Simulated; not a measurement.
Structure from Materials Project entry mp-20215 (possibly hypothetical), not relaxed further.

LaS: DFT, LDA, all-electron PAW with datasets made for the crystal, scalar-relativistic.

```yaml
crystal:
  lattice:
    - [4.075504, 0.0, 0.0]
    - [0.0, 4.075504, 0.0]
    - [0.0, 0.0, 10.60026]
  atoms:
    - { symbol: La, position: [0.0, 0.5, 0.621591] }
    - { symbol: La, position: [0.5, 0.0, 0.378409] }
    - { symbol: S, position: [0.5, 0.0, 0.654562] }
    - { symbol: S, position: [0.0, 0.5, 0.345438] }
kpoints:
  mp_grid: { grid: [9, 9, 4] }
  band_path:
    path:
      - [0.0, 0.0, 0.0]
      - [0.0, 0.5, 0.0]
      - [0.5, 0.5, 0.0]
      - [0.0, 0.0, 0.0]
      - [0.0, 0.0, 0.5]
      - [0.0, 0.5, 0.5]
      - [0.5, 0.5, 0.5]
      - [0.0, 0.0, 0.5]
      - [0.0, 0.5, 0.0]
    npoints: 8
scf:
  occupations: { method: fermi_dirac, width: 0.05 }
hamiltonian:
  xc: lda
  pseudopotentials: { kind: all_electron, datasets: crystal }
output:
  forces: true
  stress: true
  eigenvalues: true
  efg: { contact_densities: true }
```

Output:

```
hamiltonian.pseudopotentials.datasets: crystal makes datasets for this crystal and solves the spheres of its atoms anew in each pass: cutoff 240.0 eV, the density's 960.0 eV; for an error of 0.50 meV an atom under PBE, 2.0 meV for the cell; an energy difference from a run of another recipe may be off by several times the error for the cell, under r2SCAN by more, where some 0.1 meV an atom stays at smaller errors; S in spheres of 1.376 Å, 6 of its electrons in bands; La in spheres of 1.376 Å, 11 of its electrons in bands
band count auto-derived: 43 (N_el = 34.0; filled up to band 17; 21 by the electrons, moments and atoms)
La: output.efg is read without spin–orbit coupling, which moves field gradients at and beside such atoms by some per cent and up to a factor of two; PAW files take it under magnetization.noncollinear and magnetization.spin_orbit
Engine: dft
Pseudopotentials: kind: all_electron
Pseudopotential: La, paw, valence charge 11, recommended cutoff 240 eV (normal), Koelling and Harmon's equation, gaussian nucleus
Pseudopotential: S, paw, valence charge 6, recommended cutoff 240 eV (normal), Koelling and Harmon's equation, gaussian nucleus
Functional definition: SPW92
  exchange = slater_x
  correlation = pw_c
Crystal: 4 atoms, lattice volume = 176.067 Å³
Basis set: ecut = 240 eV, 1507 PW (Γ)
Bands: 43, of which v1, the nominal top of the filled ones, is band 17 counted from 1 (16 counted from 0)
Symmetry: 16 space group operations
Space group: P4/nmm (ITA 129), of the structure as read, at distance tolerance 5.6e-5 Å
k-points: 45 of 324
Non-local potential: La, projectors of the file, l = 0: 2, l = 1: 2, l = 2: 1, l = 3: 2
Non-local potential: S, projectors of the file, l = 0: 1, l = 1: 1, l = 2: 2
PAW form: soft (Blöchl's): semilocal exchange-correlation on the pseudo side does not see the compensation charge
PAW one-centre angular grid: La, 590 points (default); XC on its mesh's 1849 points in the sphere
PAW one-centre angular grid: S, 110 points (default); XC on its mesh's 1989 points in the sphere
Initial density: superposition of atomic densities (neutral atoms: chi_scale 0, normalization atom)
Initial wavefunctions: pseudopotential atomic-orbital guess
Functional: x = slater, c = lda
iter 1 solved again at ethr=1.68e-2 eV; its pass at ethr=1.00e-1 eV (dr2=5.71e0 eV) is discarded
SCF iter   1: F=—  HF=-483538.593309 eV  |F-HF|=—  |Δ(HF+E_count)|=         —  Δρ=2.40e-2  dr2=5.61e0  ethr=1.68e-2  ⟨swp⟩=2.1  Hψ=12582  notcnv=0
preconditioner: auto → LDOS  [metal: Δε(μ)=0.065 eV  Ē_g=12.868 eV  σ=0.050 eV  W_gap=0.30  n_scr=26 (ndim 8)  ℏωp=15.3 eV  f_vac=0.278  D(μ)=2.47/eV (n_scr^D=8)  β→1.0]
SCF iter   2: F=—  HF=-483538.134018 eV  |F-HF|=—  |Δ(HF+E_count)|=   4.59e-1  Δρ=3.27e-2  dr2=6.29e0  ethr=1.65e-2  ⟨swp⟩=5.0  Hψ=5911  notcnv=0  defer=3
iter 3 solved again at ethr=1.40e-3 eV; its pass at ethr=1.65e-2 eV (dr2=4.76e-1 eV) is discarded
SCF iter   3: F=—  HF=-483536.927226 eV  |F-HF|=—  |Δ(HF+E_count)|=    1.21e0  Δρ=6.86e-3  dr2=4.81e-1  ethr=1.40e-3  ⟨swp⟩=3.0  Hψ=10270  notcnv=0  defer=4
SCF iter   4: F=—  HF=-483536.823494 eV  |F-HF|=—  |Δ(HF+E_count)|=   1.04e-1  Δρ=2.28e-3  dr2=4.03e-2  ethr=1.40e-3  ⟨swp⟩=3.9  Hψ=4217  notcnv=0  defer=5
SCF iter   5: F=—  HF=-483536.818079 eV  |F-HF|=—  |Δ(HF+E_count)|=   5.41e-3  Δρ=5.76e-4  dr2=1.29e-3  ethr=1.18e-4  ⟨swp⟩=4.6  Hψ=4563  notcnv=0  defer=3
SCF iter   6: F=—  HF=-483536.818260 eV  |F-HF|=—  |Δ(HF+E_count)|=   1.81e-4  Δρ=2.29e-4  dr2=1.74e-4  ethr=3.79e-6  ⟨swp⟩=3.4  Hψ=4479  notcnv=0  defer=1
SCF iter   7: F=—  HF=-483536.818303 eV  |F-HF|=—  |Δ(HF+E_count)|=   4.30e-5  Δρ=6.32e-5  dr2=8.62e-6  ethr=5.11e-7  ⟨swp⟩=3.8  Hψ=3121  notcnv=0
SCF iter   8: F=—  HF=-483536.818304 eV  |F-HF|=—  |Δ(HF+E_count)|=   2.05e-7  Δρ=1.66e-5  dr2=5.65e-7  ethr=2.54e-8  ⟨swp⟩=4.0  Hψ=3786  notcnv=0
SCF iter   9: F=—  HF=-483536.818304 eV  |F-HF|=—  |Δ(HF+E_count)|=   8.24e-8  Δρ=4.87e-6  dr2=7.59e-8  ethr=1.66e-9  ⟨swp⟩=3.9  Hψ=3278  notcnv=0
SCF iter  10: F=—  HF=-483536.818341 eV  |F-HF|=—  |Δ(HF+E_count)|=   3.74e-5  Δρ=1.20e-5  dr2=4.73e-8  ethr=2.23e-10  ⟨swp⟩=4.8  Hψ=4278  notcnv=0
SCF iter  11: F=-483536.818341 eV  HF=-483536.818341 eV  |F-HF|=2.91e-10  |Δ(HF+E_count)|=   2.83e-8  Δρ=2.44e-6  dr2=2.70e-9  ethr=1.39e-10  ⟨swp⟩=2.0  Hψ=2732  notcnv=0
SCF 1 converged in 11 iterations: F = -483536.818346 eV  dr2 = 2.70e-9
  Residual-converged pass: ⟨swp⟩=4.0  Hψ=3886  notcnv=0  max |occ|·‖R‖ = 6.6e-6 eV (tolerance 6.7e-6 eV)  dr2=2.79e-9  dr2_onsite=2.60e-8  max |Δocc| = 1.3e-9
  greatest PAW one-centre occupation: 0.966 electrons in one spin orbital (limit 2), on the La atom at site 1 (counted from 0), in its partial waves of l = 0
NSCF: frozen V_eff on 65 k-points
SCF converged after 11 iterations
Free energy (F): -483536.818346 eV
Harris-Foulkes:  -483536.818346 eV  (|F-HF|=2.91e-10)
Internal energy: -483536.799582 eV  (E = F + TS)
E sigma→0 (E₀):  -483536.808964 eV
Entropy (-TS):   -0.018764 eV (-4.691 meV/atom)
Past the cutoff: the bands carry plane waves up to 1.75 times it, of which those up to 1.5 times it add -0.000124 eV an atom, each by itself; the spheres take 0.000087 eV an atom off the energy for waves past 1.75 times it
By the cutoff:   a pressure is off by up to 0.004 GPa (1.2 times the spheres' own share and the shells' term, over an atom's volume, and 0.004 GPa: a bound that held against runs at twice the plane waves)
Past the cutoffs: a stress includes 0.0003 GPa for waves and charges beyond them, in addition to the slope of what the spheres take
In the spheres:  the bands' charges fall short by 1.1e-6 e at most (sound up to 1e-3)
Fermi energy:    6.843834 eV
--- Per-component energies (eV) ---
  The terms above E_closure are by the made datasets' own strengths, without shells solved beside the bands.
--- Forces (eV/Å), atoms counted from 1 ---
  atom   1  La     0.00000000     0.00000000    -0.10808727
  atom   2  La     0.00000000     0.00000000     0.10808727
  atom   3  S      0.00000000     0.00000000    -0.37264754
  atom   4  S      0.00000000     0.00000000     0.37264754
  max |Σ_I F_I| component: 0.00e0 eV/Å
--- Stress (GPa, compression-positive) ---
       -2.883316       0.000000       0.000000
        0.000000      -2.883316       0.000000
        0.000000       0.000000      -1.386117
  P = ⅓ Tr σ = -2.3842 GPa (-23.842 kbar)
--- PAW observables at the nuclei: V_zz in 10²¹ V/m², potentials from the cell's mean, atoms counted from 1 ---
  atom   1  La V_zz =   +18.734476   η = 0.0000   by run symmetry: allowed
            electrostatic potential = -9864.418229 V   contact ρ = 2237936.167005 e/Å³
  atom   2  La V_zz =   +18.734476   η = 0.0000   by run symmetry: allowed
            electrostatic potential = -9864.418229 V   contact ρ = 2237936.167005 e/Å³
  atom   3  S  V_zz =    +1.874119   η = 0.0000   by run symmetry: allowed
            electrostatic potential = -1628.219367 V   contact ρ = 19620.446135 e/Å³
  atom   4  S  V_zz =    +1.874119   η = 0.0000   by run symmetry: allowed
            electrostatic potential = -1628.219367 V   contact ρ = 19620.446135 e/Å³
--- Band table (eV; the first three rows and the last of 45) ---
  k-point 0: bands = ["-26.3170", "-26.2162", "-10.3578", "-9.9974", "-9.9672", "-9.9672", "-9.7130", "-9.7130", "-6.4917", "-6.2806", "2.7635", "3.2835", "3.7432", "3.7432", "4.0079", "4.0079", "5.2004", "6.4837", "7.0438", "7.7957", "7.7957", "8.1170", "8.2461", "8.2881", "8.3490", "8.4019", "8.4248", "8.4248", "8.4469", "8.4988", "8.4988", "8.6284", "8.9090", "8.9090", "8.9753", "9.0301", "9.0301", "9.5415", "9.6180"]
  k-point 1: bands = ["-26.3170", "-26.2162", "-10.3577", "-9.9975", "-9.9672", "-9.9672", "-9.7130", "-9.7130", "-6.4916", "-6.2806", "2.7535", "3.2896", "3.7431", "3.7431", "4.0080", "4.0080", "5.2005", "6.4834", "7.2056", "7.7964", "7.7964", "8.1172", "8.1669", "8.2461", "8.3899", "8.4020", "8.4244", "8.4244", "8.4470", "8.4992", "8.4992", "8.6284", "8.9088", "8.9088", "8.9514", "9.0301", "9.0301", "9.1591", "9.5415"]
  k-point 2: bands = ["-26.3170", "-26.2162", "-10.3577", "-9.9975", "-9.9672", "-9.9672", "-9.7130", "-9.7130", "-6.4916", "-6.2806", "2.7438", "3.2953", "3.7431", "3.7431", "4.0081", "4.0081", "5.2006", "6.4831", "7.4860", "7.7971", "7.7971", "7.9227", "8.1174", "8.2461", "8.4019", "8.4183", "8.4240", "8.4240", "8.4470", "8.4996", "8.4996", "8.6283", "8.7896", "8.9087", "8.9087", "9.0145", "9.0301", "9.0301", "9.5415"]
  k-point 44: bands = ["-26.2107", "-26.2076", "-10.4500", "-10.4116", "-10.1783", "-10.0572", "-10.0361", "-9.9601", "-6.2928", "-6.2800", "3.1081", "3.2925", "3.4201", "3.4735", "3.5780", "3.7193", "5.8746", "5.9624", "8.0332", "8.0494", "8.3248", "8.3430", "8.3588", "8.3846", "8.3914", "8.4061", "8.4402", "8.4555", "8.5707", "8.5778", "8.6190", "8.6336", "9.6230", "9.6546", "10.4401", "10.4510", "10.6722", "11.1502", "11.4015"]
```

Run time: the run behind this (4 atoms in its input) took 51 s on one thread (processor not recorded). The program was a development build.
